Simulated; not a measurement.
# MnIr (P4/mmm): convergence with k mesh

Aim: find how far k mesh must go before the results for MnIr settle, at PBE. This setting moves, with any that are tied to it; all else stays.

Program: an electronic-structure code. These are calculated values, not measurements. Logs are shortened: lines on timing, memory, paths and dates and some standing lists are left out, and cuts for length are marked.

## Step 1: The structure

The structure is tetragonal, space group P4/mmm (No. 123). Conventional cell: a = 2.726 Å, b = 2.726 Å, c = 3.643 Å, α = 90.00°, β = 90.00°, γ = 90.00°. Ir (site symmetry 4/mmm) has 8 Mn at 2.65 Å and 4 Ir at 2.73 Å as nearest neighbours. Mn (site symmetry 4/mmm) has 8 Ir at 2.65 Å and 4 Mn at 2.73 Å as nearest neighbours.

## Step 2: With k mesh 3 × 3 × 2

input.yaml

```yaml
crystal:
  lattice:
    - [2.7258966415, 0.0, 0.0]
    - [0.0, 2.7258966415, 0.0]
    - [0.0, 0.0, 3.643]
  atoms:
    - { symbol: Ir, position: [0.0, 0.0, 0.0], spin: 0.6, spin_axis: [0.0, 0.0, 0.6] }
    - { symbol: Mn, position: [0.5, 0.5, 0.5], spin: 4.0, spin_axis: [0.0, 0.0, 4.0] }
hamiltonian:
  xc: pbe
  pseudopotentials: { kind: nc_fr, accuracy: standard }
magnetization:
  noncollinear: true
  spin_orbit: true
kpoints:
  mp_grid: { grid: [3, 3, 2] }
scf:
  occupations: { method: fermi_dirac, width: 0.1 }
output:
  forces: true
  stress: true
  eigenvalues: true
```

Potentials or basis: PseudoDojo standard (PBE files).

Command:

```
$ dft run input.yaml --threads 2 --pin off --max-ram 5632MiB --backend cpu --events-out ev --progress --plain --runs-dir out
```

Run time: 15 s. Hardware: 2 threads of Arm Neoverse V1, shared host; peak memory 0.5 GiB.

What came out:

```yaml
Free_energy: -6102.5343 eV
Pressure: -2.6 GPa
Band_gap_on_the_k_mesh: none (metal or under the smearing width)
Net_moment: 1.74 μB per cell
Absolute_moment: 2.63 μB per cell
```

## Step 3: With k mesh 4 × 4 × 3

Edit input.yaml of step 2 so:

```diff
@@ -15,3 +15,3 @@
 kpoints:
-  mp_grid: { grid: [3, 3, 2] }
+  mp_grid: { grid: [4, 4, 3] }
 scf:
```

Potentials or basis: PseudoDojo standard (PBE files).

Command:

```
$ dft run input.yaml --threads 2 --pin off --max-ram 5632MiB --backend cpu --events-out ev --progress --plain --runs-dir out
```

Wall time 21 s (2 threads of Arm Neoverse V1, shared host); peak memory 0.54 GiB.

Results:

```
Free energy            : -6102.9506 eV
Pressure               : 0.1 GPa
Band gap on the k mesh : none (metal or under the smearing width)
Net moment             : 2.75 μB per cell
Absolute moment        : 3.05 μB per cell
```

## Step 4: With k mesh 5 × 5 × 4

Edit input.yaml of step 3 so:

```diff
@@ -15,3 +15,3 @@
 kpoints:
-  mp_grid: { grid: [4, 4, 3] }
+  mp_grid: { grid: [5, 5, 4] }
 scf:
```

Command:

```
$ dft run input.yaml --threads 2 --pin off --max-ram 5632MiB --backend cpu --events-out ev --progress --plain --runs-dir out
```

Wall time 29 s (2 threads of Arm Neoverse V1, shared host); peak memory 0.56 GiB.

What came out:

- Free energy: -6102.7879 eV
- Pressure: -0.5 GPa
- Band gap on the k mesh: none (metal or under the smearing width)
- Net moment: 2.48 μB per cell
- Absolute moment: 2.92 μB per cell

## Step 5: With k mesh 6 × 6 × 4

Edit input.yaml of step 4 so:

```diff
@@ -15,3 +15,3 @@
 kpoints:
-  mp_grid: { grid: [5, 5, 4] }
+  mp_grid: { grid: [6, 6, 4] }
 scf:
```

Command:

```
$ dft run input.yaml --threads 2 --pin off --max-ram 5632MiB --backend cpu --events-out ev --progress --plain --runs-dir out
```

It took 44 s on 2 threads of Arm Neoverse V1, shared host; peak memory 0.63 GiB.

Results:

```yaml
Free_energy: -6102.8330 eV
Pressure: 2.5 GPa
Band_gap_on_the_k_mesh: none (metal or under the smearing width)
Net_moment: 2.85 μB per cell
Absolute_moment: 3.13 μB per cell
```

## Step 6: With k mesh 7 × 7 × 5

Edit input.yaml of step 5 so:

```diff
@@ -15,3 +15,3 @@
 kpoints:
-  mp_grid: { grid: [6, 6, 4] }
+  mp_grid: { grid: [7, 7, 5] }
 scf:
```

Potentials or basis: PseudoDojo standard (PBE files).

Command:

```
$ dft run input.yaml --threads 2 --pin off --max-ram 5632MiB --backend cpu --events-out ev --progress --plain --runs-dir out
```

It took 43 s on 2 threads of Arm Neoverse V1, shared host; peak memory 0.62 GiB.

The run converged. Its results:

* Free energy: -6102.8434 eV
* Pressure: 1.5 GPa
* Band gap on the k mesh: none (metal or under the smearing width)
* Net moment: 2.71 μB per cell
* Absolute moment: 3.09 μB per cell

## Step 7: With k mesh 9 × 9 × 7

Edit input.yaml of step 6 so:

```diff
@@ -15,3 +15,3 @@
 kpoints:
-  mp_grid: { grid: [7, 7, 5] }
+  mp_grid: { grid: [9, 9, 7] }
 scf:
```

Command:

```
$ dft run input.yaml --threads 2 --pin off --max-ram 5632MiB --backend cpu --events-out ev --progress --plain --runs-dir out
```

It took 90 s on 2 threads of Arm Neoverse V1, shared host; peak memory 0.77 GiB.

The run converged. Its results:

* Free energy: -6102.8277 eV
* Pressure: 2.6 GPa
* Band gap on the k mesh: none (metal or under the smearing width)
* Net moment: 2.81 μB per cell
* Absolute moment: 3.14 μB per cell

## Step 8: With k mesh 11 × 11 × 8

Edit input.yaml of step 7 so:

```diff
@@ -15,3 +15,3 @@
 kpoints:
-  mp_grid: { grid: [9, 9, 7] }
+  mp_grid: { grid: [11, 11, 8] }
 scf:
```

Command:

```
$ dft run input.yaml --threads 2 --pin off --max-ram 5632MiB --backend cpu --events-out ev --progress --plain --runs-dir out
```

Run time: 2.5 min. Hardware: 2 threads of Arm Neoverse V1, shared host; peak memory 1 GiB.

Results (log left out):

```
Free energy            : -6102.8211 eV
Pressure               : 2.1 GPa
Band gap on the k mesh : none (metal or under the smearing width)
Net moment             : 2.75 μB per cell
Absolute moment        : 3.09 μB per cell
```

## Step 9: With k mesh 13 × 13 × 10

Edit input.yaml of step 8 so:

```diff
@@ -15,3 +15,3 @@
 kpoints:
-  mp_grid: { grid: [11, 11, 8] }
+  mp_grid: { grid: [13, 13, 10] }
 scf:
```

Potentials or basis: PseudoDojo standard (PBE files).

Command:

```
$ dft run input.yaml --threads 2 --pin off --max-ram 5632MiB --backend cpu --events-out ev --progress --plain --runs-dir out
```

It took 4 min on 2 threads of Arm Neoverse V1, shared host; peak memory 1.3 GiB.

Results (log left out):

* Free energy: -6102.8245 eV
* Pressure: 1.8 GPa
* Band gap on the k mesh: none (metal or under the smearing width)
* Net moment: 2.72 μB per cell
* Absolute moment: 3.08 μB per cell

## Step 10: With k mesh 16 × 16 × 12

Edit input.yaml of step 9 so:

```diff
@@ -15,3 +15,3 @@
 kpoints:
-  mp_grid: { grid: [13, 13, 10] }
+  mp_grid: { grid: [16, 16, 12] }
 scf:
```

Potentials or basis: PseudoDojo standard (PBE files).

Command:

```
$ dft run input.yaml --threads 2 --pin off --max-ram 5632MiB --backend cpu --events-out ev --progress --plain --runs-dir out
```

Log:

```text
Warning: output.stress: scf.convergence.dr2_threshold = 1e-7 eV (the SCF's general default) is looser than the 2e-10 eV advised for a printed stress (1e-10 eV for each atom of the cell: 2). What an SCF threshold leaves in a stress goes as its square root, and in the free energy as the threshold itself, and one threshold admits the most on a small cell: of the crystals measured, under no hybrid functional and no lock of the moments, on runs that ended without the residual-converged pass, on stresses that held no estimate of that error, the worst erred by over 100 MPa in a component at 1e-7 eV an atom and by under 5 at 1e-10. Set scf.convergence.dr2_threshold to 2e-10 eV or tighter. The threshold is an SCF's pass mark: one that does not reach it within its budget of iterations ends unconverged, or closes short of it on a stop that the run arms, and scf.convergence.dr2_threshold's page says what that costs each kind of run
Warning: RAYON_NUM_THREADS=2 ignored (pool sized by the plan → 2); use --threads N
Engine: dft, aarch64-unknown-linux-gnu
Pseudopotentials: kind: nc_fr
Pseudopotential: Ir, nc_fr, valence charge 17, recommended cutoff 925.187132 eV (normal), Ir.nc_fr.paw (PseudoDojo's, or run here from an input of PseudoDojo's; its table is named by hamiltonian.pseudopotentials.accuracy)
Pseudopotential: Mn, nc_fr, valence charge 15, recommended cutoff 1306.14654 eV (normal), Mn.nc_fr.paw (PseudoDojo's, or run here from an input of PseudoDojo's; its table is named by hamiltonian.pseudopotentials.accuracy)
Functional definition: PBE
  parameter kappa = 0.804
  parameter beta = 0.06672455060314922
  exchange = pbe_x(kappa = kappa, mu = beta*pi^2/3)
  correlation = pbe_c(beta = beta)
Crystal: 2 atoms, lattice volume = 27.069 Å³
Basis set: ecut = 1306.14654 eV, 2881 PW (Γ), exchange–correlation on 72×72×90 points (8 copies of the dense FFT grid, shifted against one another)
[... 45 lines left out ...]
  E_band       = -297.972064
  E_kinetic    = 2187.469815
  E_local      = -3778.323359  (includes V_loc(G=0)·N_el)
  E_nonlocal   = -38.600331
  E_hartree    = 1097.859867
  E_xc         = -1094.675030
  E_vxc        = -864.238744  (∫ρ·V_xc dr)
  E_ewald      = -4476.479480
  E_smearing   = -0.076022  (= −TS)
  E_closure    = -0.000000  (closes the sum)
  Σ components = -6102.824539   (vs F -6102.824539, Δ=0.00e0)
--- Forces (eV/Å), atoms counted from 1 ---
  atom   1  Ir     0.00000000    -0.00000000     0.00000000
  atom   2  Mn    -0.00000000    -0.00000000     0.00000000
  max |Σ_I F_I| component: 8.67e-18 eV/Å
--- Stress (GPa, compression-positive) ---
        3.694717       0.000000       0.000000
        0.000000       3.694717       0.000000
        0.000000       0.000000      -1.593190
  P = ⅓ Tr σ = 1.9321 GPa (19.321 kbar)
--- Band table (eV; the first three rows and the last of 315) ---
  k-point 0: bands = ["-70.8217", "-70.7962", "-59.2388", "-56.3940", "-37.5926", "-37.5693", "-28.5248", "-28.2350", "-27.5805", "-25.2688", "-25.1024", "-24.5640", "-24.0120", "-23.9817", "-23.8981", "-23.8862", "11.7680", "11.9344", "15.0560", "15.3538", "15.6074", "15.6385", "18.4510", "18.6650", "18.8312", "19.0960", "19.5693", "20.0773", "20.5103", "21.0951", "21.5195", "22.1030", "22.1476", "22.5864", "23.0652", "23.8107", "23.8184", "24.0690", "24.1736", "24.3936"]
  k-point 1: bands = ["-70.8217", "-70.7962", "-59.2388", "-56.3940", "-37.5926", "-37.5693", "-28.5249", "-28.2348", "-27.5802", "-25.2680", "-25.0987", "-24.5619", "-24.0149", "-23.9873", "-23.9003", "-23.8866", "11.8625", "12.0264", "15.1026", "15.3891", "15.6505", "15.6626", "18.4900", "18.7055", "18.7826", "19.1182", "19.5923", "20.0950", "20.4625", "21.0849", "21.4850", "21.9817", "22.1240", "22.4802", "22.9929", "23.6019", "23.7833", "23.8847", "23.9518", "24.0600"]
  k-point 2: bands = ["-70.8216", "-70.7961", "-59.2388", "-56.3940", "-37.5926", "-37.5693", "-28.5251", "-28.2344", "-27.5794", "-25.2656", "-25.0886", "-24.5561", "-24.0228", "-24.0027", "-23.9063", "-23.8876", "12.1377", "12.2931", "15.2333", "15.4912", "15.7306", "15.7725", "18.6061", "18.6382", "18.8266", "19.1784", "19.6668", "20.1459", "20.3271", "21.0256", "21.4133", "21.6358", "22.0581", "22.1979", "22.7036", "22.7530", "23.3347", "23.4748", "23.6385", "23.7078"]
  k-point 314: bands = ["-70.7794", "-70.7539", "-59.2078", "-56.3609", "-37.7101", "-37.6862", "-28.6536", "-28.2091", "-27.7176", "-25.3946", "-25.0134", "-24.6867", "-24.3874", "-24.3466", "-24.1485", "-24.1352", "15.5471", "15.5744", "16.6985", "16.7301", "17.0978", "17.1219", "17.5053", "18.1841", "18.4571", "19.4362", "19.7495", "19.9047", "20.3142", "20.6785", "20.6843", "20.9496", "23.0419", "23.3139", "23.3398", "24.2590", "28.0696", "28.6840", "29.6686", "29.8556"]
```

Run time: 6.9 min. Hardware: 2 threads of Arm Neoverse V1, shared host; peak memory 2 GiB.

What came out:

| Item | Value |
| --- | --- |
| Free energy | -6102.8245 eV |
| Pressure | 1.9 GPa |
| Band gap on the k mesh | none (metal or under the smearing width) |
| Net moment | 2.73 μB per cell |
| Absolute moment | 3.09 μB per cell |

## Step 11: Summary

```tsv
k mesh	energy less the tightest run, at zero smearing (meV/atom)	pressure (GPa)	absolute moment (μB)	SCF cycles	CPU time (s)	peak memory (GiB)
3 × 3 × 2	147.91	-2.64	2.63	23	29	0.5
4 × 4 × 3	-64.44	0.09	3.05	17	41	0.54
5 × 5 × 4	19.52	-0.48	2.92	19	57	0.56
6 × 6 × 4	-4.21	2.48	3.13	17	88	0.63
7 × 7 × 5	-11.78	1.51	3.09	17	85	0.62
9 × 9 × 7	-1.84	2.64	3.14	17	180	0.77
11 × 11 × 8	2.34	2.13	3.09	17	290	1
13 × 13 × 10	0.07	1.83	3.08	17	480	1.3
16 × 16 × 12	0.00	1.93	3.09	17	830	2
```

Against the tightest run, the energy stays within 1 meV/atom from 13 × 13 × 10 on; the absolute moment stays within 0.02 μB from 11 × 11 × 8 on. Not settled before the last step: the pressure (to 0.1 GPa). Meshes of other sizes hit other points, so gaps and Fermi surfaces needn't settle smoothly. The tightest run that finished is the yardstick and may itself not be fully converged.

Caveats: the thresholds are loose for stress.
